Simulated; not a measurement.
**TaS2: response to strain**

Aim: deform TaS2 (equal xx and yy strain of +3 %) and compute stress, forces and field gradients with LAPW, PAW and all-electron datasets made for the crystal.

Method: DFT PBE, scalar-relativistic.

**1. The system as given**

It takes space group P6_3/mmc (No. 194, hexagonal). The conventional cell has a = 3.314 Å, b = 3.314 Å, c = 12.097 Å, α = 90.00°, β = 90.00°, γ = 120.00°. Ta (site symmetry -6m2) is surrounded by 6 S at 2.47 Å. S (site symmetry 3m) is surrounded by 3 Ta at 2.47 Å.

As a file:

```
CELL_PARAMETERS angstrom
3.31400 0.00000 0.00000
-1.65700 2.87001 0.00000
0.00000 0.00000 12.09700
ATOMIC_POSITIONS crystal
Ta 0.00000 0.00000 0.25000
Ta 0.00000 0.00000 0.75000
S 0.33333 0.66667 0.12120
S 0.66667 0.33333 0.62120
S 0.33333 0.66667 0.37880
S 0.66667 0.33333 0.87880
```

Atoms are numbered in the order of the input: Ta1, Ta2, S3, S4, S5, S6.

**2. After the deformation**

Space group P6_3/mmc before, P6_3/mmc after.

**3. Full-potential LAPW**

Input file input.yaml:

```yaml
crystal:
  lattice:
    - [3.4134208081, 0.0, 0.0]
    - [-1.7067104041, 2.9561091336, 0.0]
    - [0.0, 0.0, 12.097]
  atoms:
    - { symbol: Ta, position: [0.0, 0.0, 0.25] }
    - { symbol: Ta, position: [0.0, 0.0, 0.75] }
    - { symbol: S, position: [0.3333333333, 0.6666666667, 0.1212] }
    - { symbol: S, position: [0.6666666667, 0.3333333333, 0.6212] }
    - { symbol: S, position: [0.3333333333, 0.6666666667, 0.3788] }
    - { symbol: S, position: [0.6666666667, 0.3333333333, 0.8788] }
kpoints:
  mp_grid: { grid: [7, 7, 2] }
  band_path:
    path:
      - [0.0, 0.0, 0.0]
      - [0.5, 0.0, 0.0]
      - [0.3333333333, 0.3333333333, 0.0]
      - [0.0, 0.0, 0.0]
      - [0.0, 0.0, 0.5]
      - [0.5, 0.0, 0.5]
      - [0.3333333333, 0.3333333333, 0.5]
      - [0.0, 0.0, 0.5]
      - [0.5, 0.0, 0.5]
    npoints: 5
scf:
  occupations: { method: fermi_dirac, width: 0.01 }
hamiltonian:
  xc: pbe
  pseudopotentials: { kind: all_electron, lapw: { basis_error: 0.0005 } }
output:
  forces: true
  stress: true
  eigenvalues: true
```

Launch:

```
dft run input.yaml --threads 2 --pin off --max-ram 8192MiB --backend cpu --events-out ev --progress --plain --runs-dir out
```

Output, shortened:

```text
LAPW: plane waves up to 8.578 Å⁻¹, error target 5.0e-4 eV per atom; small_component_spin mean_spin; S in spheres of 1.077 Å, 14 of its electrons in bands, Dirac shells []; Ta in spheres of 1.435 Å, 43 of its electrons in bands, Dirac shells []
[...]
Pseudopotentials: kind: all_electron
Pseudopotential: Ta, LAPW, valence charge 43, Koelling and Harmon's equation, gaussian nucleus
Pseudopotential: S, LAPW, valence charge 14, Koelling and Harmon's equation, gaussian nucleus
Functional definition: PBE
[...]
Crystal: 6 atoms, lattice volume = 122.064 Å³
Basis set: ecut = 280.36431673361903 eV, 1329 PW (Γ), exchange–correlation at level 2
Bands: 86, of which v1, the nominal top of the filled ones, is band 71 counted from 1 (70 counted from 0)
Symmetry: 24 space group operations
Space group: P63/mmc (ITA 194), of the structure as read, at distance tolerance 5.0e-5 Å
k-points: 16 of 98
[...]
SCF iter   1: F=—  HF=-892596.333905 eV  |F-HF|=—  |Δ(HF+E_count)|=         —  Δρ=4.34e-2  dr2=3.20e0  ethr=2.25e-3  ⟨swp⟩=2.0  Hψ=8819  notcnv=0
[...]
the basis was enlarged: its passes take 8.7 MiB over the memory plan, 2 of 2 planned eigensolver slots
[...]
SCF iter   9: F=-892595.110988 eV  HF=-892595.110988 eV  |F-HF|=1.98e-9  |Δ(HF+E_count)|=   1.33e-7  Δρ=2.06e-6  dr2=2.71e-9  ethr=7.54e-11  ⟨swp⟩=3.0  Hψ=4003  notcnv=0
[...]
NSCF: frozen V_eff on 41 k-points
SCF converged after 9 iterations
Free energy (F): -892595.110988 eV
[...]
E sigma→0 (E₀):  -892595.110359 eV
Entropy (-TS):   -0.001258 eV (-0.210 meV/atom)
Fermi energy:    11.338092 eV
[...]
--- Forces (eV/Å), atoms counted from 1 ---
  atom   1  Ta    -0.00000000    -0.00000000     0.00000000
  atom   2  Ta    -0.00000000     0.00000000    -0.00000000
  atom   3  S     -0.00000000     0.00000000     0.39130332
  atom   4  S      0.00000000    -0.00000000     0.39130332
  atom   5  S     -0.00000000     0.00000000    -0.39130332
  atom   6  S     -0.00000000    -0.00000000    -0.39130332
[...]
--- Stress (GPa, compression-positive) ---
       -5.766818      -0.000000       0.000000
       -0.000000      -5.766818      -0.000000
        0.000000      -0.000000      -0.915872
  P = ⅓ Tr σ = -4.1498 GPa (-41.498 kbar)
--- Band table (eV; the first three rows and the last of 16) ---
[...]
```

Run time: 57 s. Hardware: 2 threads of Arm Neoverse V2, shared host; peak memory 0.64 GiB.

Result: pressure -4.15 GPa; no gap; largest force 0.391 eV/Å.

**4. Frozen-core PAW**

Input file input.yaml:

```yaml
crystal:
  lattice:
    - [3.4134208081, 0.0, 0.0]
    - [-1.7067104041, 2.9561091336, 0.0]
    - [0.0, 0.0, 12.097]
  atoms:
    - { symbol: Ta, position: [0.0, 0.0, 0.25] }
    - { symbol: Ta, position: [0.0, 0.0, 0.75] }
    - { symbol: S, position: [0.3333333333, 0.6666666667, 0.1212] }
    - { symbol: S, position: [0.6666666667, 0.3333333333, 0.6212] }
    - { symbol: S, position: [0.3333333333, 0.6666666667, 0.3788] }
    - { symbol: S, position: [0.6666666667, 0.3333333333, 0.8788] }
kpoints:
  mp_grid: { grid: [7, 7, 2] }
scf:
  occupations: { method: fermi_dirac, width: 0.01 }
hamiltonian:
  xc: pbe
  pseudopotentials: { kind: paw }
output:
  forces: true
  stress: true
  eigenvalues: true
  efg: { contact_densities: true }
  write_density: true
  write_potential: true
  elf: true
  volumetric_format: npy
```

Launch:

```
dft run input.yaml --threads 2 --pin off --max-ram 8192MiB --backend cpu --events-out ev --progress --plain --runs-dir out
```

Output:

```text
Ta: output.efg is read without spin–orbit coupling, which moves field gradients at and beside such atoms by some per cent and up to a factor of two; PAW files take it under magnetization.noncollinear and magnetization.spin_orbit
Engine: dft
Pseudopotentials: kind: paw
Pseudopotential: Ta, paw, valence charge 13, recommended cutoff 420 eV (normal)
Pseudopotential: S, paw, valence charge 6, recommended cutoff 420 eV (normal)
[... 1 set-up line as earlier in the session ...]
  parameter kappa = 0.804
  parameter beta = 0.06672455060314922
  exchange = pbe_x(kappa = kappa, mu = beta*pi^2/3)
  correlation = pbe_c(beta = beta)
Crystal: 6 atoms, lattice volume = 122.064 Å³
Basis set: ecut = 420 eV, 2381 PW (Γ), exchange–correlation on 48×48×162 points (8 copies of the dense FFT grid, shifted against one another)
Bands: 31, of which v1, the nominal top of the filled ones, is band 25 counted from 1 (24 counted from 0)
[... 2 set-up lines as earlier in the session ...]
k-points: 16 of 98
Non-local potential: Ta, projectors of the file, l = 0: 3, l = 1: 2, l = 2: 2, l = 3: 1
Non-local potential: S, projectors of the file, l = 0: 2, l = 1: 2, l = 2: 2
PAW form: soft (Blöchl's): semilocal exchange-correlation on the pseudo side does not see the compensation charge
PAW one-centre angular grid: Ta, 590 points (default); XC on 64 Gauss nodes
PAW one-centre angular grid: S, 110 points (default); XC on 64 Gauss nodes
Initial density: superposition of atomic densities (neutral atoms: chi_scale 0, normalization atom), corrected by the library's trained network
Initial wavefunctions: pseudopotential atomic-orbital guess
Functional: x = pbe(κ = 0.804, μ = 0.2195149727645171), c = pbe(β = 0.06672455060314922)
SCF iter   1: F=—  HF=-23478.951267 eV  |F-HF|=—  |Δ(HF+E_count)|=         —  Δρ=3.35e-3  dr2=5.56e-3  ethr=1.77e-3  ⟨swp⟩=6.2  Hψ=2261  notcnv=0
preconditioner: auto → LDOS  [insulator: Δε(μ)=0.033 eV  Ē_g=7.913 eV  σ=0.010 eV  W_gap=0.55  n_scr=26 (ndim 8)  ℏωp=19.6 eV  f_vac=0.011  D(μ)=3.64/eV (n_scr^D=26)  ε∞_Penn≈7.1  β→1.0]
SCF iter   2: F=—  HF=-23478.960883 eV  |F-HF|=—  |Δ(HF+E_count)|=   9.62e-3  Δρ=1.00e-3  dr2=1.70e-3  ethr=1.11e-5  ⟨swp⟩=3.0  Hψ=1116  notcnv=0  defer=23
SCF iter   3: F=—  HF=-23478.960530 eV  |F-HF|=—  |Δ(HF+E_count)|=   3.53e-4  Δρ=4.11e-4  dr2=2.74e-4  ethr=3.40e-6  ⟨swp⟩=2.0  Hψ=818  notcnv=0  defer=23
SCF iter   4: F=—  HF=-23478.960500 eV  |F-HF|=—  |Δ(HF+E_count)|=   3.03e-5  Δρ=1.26e-4  dr2=2.06e-5  ethr=5.48e-7  ⟨swp⟩=2.0  Hψ=675  notcnv=0  defer=23
SCF iter   5: F=—  HF=-23478.960390 eV  |F-HF|=—  |Δ(HF+E_count)|=   1.10e-4  Δρ=1.95e-5  dr2=4.24e-7  ethr=4.12e-8  ⟨swp⟩=2.0  Hψ=738  notcnv=0  defer=23
SCF iter   6: F=-23478.960390 eV  HF=-23478.960390 eV  |F-HF|=1.03e-8  |Δ(HF+E_count)|=   1.84e-7  Δρ=3.51e-6  dr2=2.25e-8  ethr=2.00e-10  ⟨swp⟩=13.4  Hψ=3785  notcnv=0
SCF 1 converged in 6 iterations: F = -23478.960390 eV  dr2 = 2.25e-8
SCF converged after 6 iterations
Free energy (F): -23478.960390 eV
Harris-Foulkes:  -23478.960390 eV  (|F-HF|=1.03e-8)
Internal energy: -23478.959160 eV  (E = F + TS)
E sigma→0 (E₀):  -23478.959775 eV
Entropy (-TS):   -0.001230 eV (-0.205 meV/atom)
Fermi energy:    8.958733 eV
--- Per-component energies (eV) ---
  E_band       = -414.516370
  E_kinetic    = 1153.406733
  E_local      = -2849.067177  (includes V_loc(G=0)·N_el)
  E_nonlocal   = 141.104536
  E_hartree    = 1070.494625
  E_xc         = -823.867511
  E_vxc        = -755.868468  (∫ρ·V_xc dr)
  E_paw        = -19193.644799  (= ΣΔE_a)
  E_vpaw       = -245.086963  (= ΣTr[D̂ρ^β])
  E_aug_tail   = 0.000308  (compensation charges beyond the density's cutoff)
  E_ewald      = -2977.385875
  E_smearing   = -0.001230  (= −TS)
  E_closure    = 0.000000  (closes the sum)
  Σ components = -23478.960390   (vs F -23478.960390, Δ=0.00e0)
--- Forces (eV/Å), atoms counted from 1 ---
  atom   1  Ta     0.00000000     0.00000000     0.00000000
  atom   2  Ta    -0.00000000    -0.00000000    -0.00000000
  atom   3  S     -0.00000000    -0.00000000     0.39907347
  atom   4  S      0.00000000    -0.00000000     0.39907347
  atom   5  S     -0.00000000    -0.00000000    -0.39907347
  atom   6  S      0.00000000    -0.00000000    -0.39907347
  max |Σ_I F_I| component: 5.55e-17 eV/Å
--- Stress (GPa, compression-positive) ---
       -5.853091      -0.000000       0.000000
       -0.000000      -5.853091      -0.000000
        0.000000      -0.000000      -0.990468
  P = ⅓ Tr σ = -4.2322 GPa (-42.322 kbar)
--- PAW observables at the nuclei: V_zz in 10²¹ V/m², potentials from the cell's mean, atoms counted from 1 ---
  atom   1  Ta V_zz =   -15.683793   η = 0.0000   by run symmetry: allowed
            electrostatic potential = -14486.780328 V   contact ρ = 8154447.004813 e/Å³
  atom   2  Ta V_zz =   -15.683793   η = 0.0000   by run symmetry: allowed
            electrostatic potential = -14486.780328 V   contact ρ = 8154447.004813 e/Å³
  atom   3  S  V_zz =    -4.067959   η = 0.0000   by run symmetry: allowed
            electrostatic potential = -1636.585825 V   contact ρ = 19769.741151 e/Å³
  atom   4  S  V_zz =    -4.067959   η = 0.0000   by run symmetry: allowed
            electrostatic potential = -1636.585825 V   contact ρ = 19769.741151 e/Å³
  atom   5  S  V_zz =    -4.067959   η = 0.0000   by run symmetry: allowed
            electrostatic potential = -1636.585825 V   contact ρ = 19769.741151 e/Å³
  atom   6  S  V_zz =    -4.067959   η = 0.0000   by run symmetry: allowed
            electrostatic potential = -1636.585825 V   contact ρ = 19769.741151 e/Å³
--- Band table (eV; the first three rows and the last of 16) ---
  k-point 0: bands = ["-59.2224", "-59.2224", "-25.6880", "-25.6879", "-25.6169", "-25.6169", "-25.6169", "-25.6169", "-5.0205", "-4.7529", "-3.6449", "-3.1678", "3.0039", "4.1880", "6.4110", "6.4110", "6.4557", "6.4557", "6.5893", "7.4869", "7.4869", "7.5278", "7.5278", "8.8652", "9.7584", "10.5823", "11.8755", "11.8755", "12.0455", "12.0455", "12.0912"]
  k-point 1: bands = ["-59.2224", "-59.2224", "-25.6879", "-25.6879", "-25.6169", "-25.6169", "-25.6169", "-25.6169", "-4.9051", "-4.9051", "-3.3919", "-3.3919", "3.4985", "3.4985", "6.4328", "6.4328", "6.4328", "6.4328", "7.5080", "7.5080", "7.5080", "7.5080", "7.6374", "7.6374", "10.3553", "10.3553", "11.9261", "11.9261", "11.9261", "11.9261", "12.1620"]
  k-point 2: bands = ["-59.2206", "-59.2206", "-25.6799", "-25.6798", "-25.6607", "-25.6607", "-25.6271", "-25.6271", "-4.7711", "-4.5096", "-3.5504", "-3.1142", "3.3177", "4.4735", "5.6772", "5.7578", "6.1121", "6.6160", "6.6858", "6.8954", "7.0877", "7.1839", "7.5192", "8.7211", "9.5260", "9.8856", "11.7245", "11.8463", "11.9342", "12.0805", "12.1549"]
  k-point 15: bands = ["-59.2121", "-59.2121", "-25.8029", "-25.8029", "-25.7384", "-25.7384", "-25.6413", "-25.6413", "-3.2480", "-3.2480", "-2.8953", "-2.8953", "4.1295", "4.1295", "4.2672", "4.2672", "5.2989", "5.2989", "5.6733", "5.6733", "6.2256", "6.2256", "7.3766", "7.3766", "9.3387", "9.3387", "11.3970", "11.3970", "12.7723", "12.7723", "13.5253"]
```

Run time: 3.5 s. Hardware: 2 threads of Arm Neoverse V2, shared host; peak memory 0.47 GiB.

Read from it: pressure -4.23 GPa; no gap; largest force 0.399 eV/Å; Vzz Ta1 -15.68 (η = 0.00), S3 -4.07 (η = 0.00) (10²¹ V/m²).

Density in a lattice plane of the grid's cell (edges 3.41 and 12.10 Å, at 0.000 of the third edge), which holds Ta.

Ten even steps from '0' (0.01 e/Å³) to '9' (3.62 e/Å³):
```
000000
000100
000100
930003
890009
940004
000100
000100
000000
000000
000000
000100
000100
940004
890009
930003
000100
000100
000000
000000
```
Columns run along the first of these edges and rows up along the second, over one cell in 6 and 20 even steps from the bottom left corner. Atoms in the plane (fractional): Ta at (0.00, 0.25), Ta at (0.00, 0.75).

ELF in the same plane.

Ten even steps from '0' (0.00) to '9' (0.76):
```
005750
138983
128982
963736
091319
963736
128982
138983
015751
000000
015751
138983
128982
963736
091319
963736
128982
138983
005750
000000
```
Columns run along the first of these edges and rows up along the second, over one cell in 6 and 20 even steps from the bottom left corner. Atoms in the plane (fractional): Ta at (0.00, 0.25), Ta at (0.00, 0.75).

Both are smooth fields of the valence electrons: close to the nuclei they are not physical.

Maxima of ELF outside the ion cores: 0.95 beside S, off the lines to its neighbours, 0.9 Å from S; 0.88 on the S–Ta line, 0.9 Å from S.

(Part 1 of 2 ends here.)
